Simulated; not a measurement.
# Si: stiffness from a series of strains

```xyz
2
Lattice="-2.2510 2.3685 1.2750 2.2510 -2.3685 1.2750 2.2510 2.3685 -1.2750" Properties=species:S:1:pos:R:3 pbc="T T T"
Si    0.0000    1.1843    1.4204
Si    2.2510    1.1843   -0.1453
```

Atoms are numbered in the order listed.

Conventional cell: a = 4.502 Å, b = 4.737 Å, c = 2.550 Å, α = 90.00°, β = 90.00°, γ = 90.00°. Around Si (atom 1) lie 8 Si at 2.39 to 2.74 Å.

The cell comes from COD entry 9011656, which wasn't checked; take it as a given geometry.

Computed with DFT, LDA, all-electron LAPW, scalar-relativistic.

Settings: a Γ-centred 16×16×16 k mesh, Fermi–Dirac smearing of 0.05 eV, basis error target 0.5 meV/atom, no spin polarisation.

The strain is applied along the Cartesian axes of the cell as listed (γ is the engineering shear, twice εxy = εyz = εzx). Fractional coordinates are held (clamped ions).

σ is the change of stress from the unstrained cell, whose pressure is 10.79 GPa (positive in compression); in σ tension is positive, so slopes are stress–strain coefficients at that pressure. In a metal the k mesh adds noise.

Only quantities that a quadratic follows smoothly over the whole series are listed; rougher ones are left out.

| γ | σxy (GPa) | σyz (GPa) |
| --- | --- | --- |
| -0.0300 | -2.66 | -2.55 |
| -0.0200 | -1.69 | -1.62 |
| -0.0100 | -0.80 | -0.76 |
| 0.0000 | 0.00 | 0.00 |
| 0.0100 | 0.82 | 0.78 |
| 0.0300 | 2.16 | 2.19 |

Question: Fit the series and read off the stiffness at zero strain.

Answer: Least-squares fits y = p0 + p1 x + p2 x² to the rows give σxy (GPa): p1 = 80.3, p2 = -300; σyz (GPa): p1 = 78.6, p2 = -220.

Question: One run, at γ = 0.0200, is withheld. Predict its row.

Answer: The fits give 1.51, 1.51; the run gave 1.48, 1.43.

Time and hardware: 7 timed runs behind this (inputs of 2 atoms) took 27 s to 3.3 min of wall time each (median 2.9 min), on one thread of various Arm Neoverse and Intel Xeon processors. Launch command: `dft run input.yaml --threads 1 --pin off --max-ram 3072MiB --backend cpu --events-out ev --progress --plain --runs-dir out`. The hosts were shared, so the times are rough. The program was a development build.
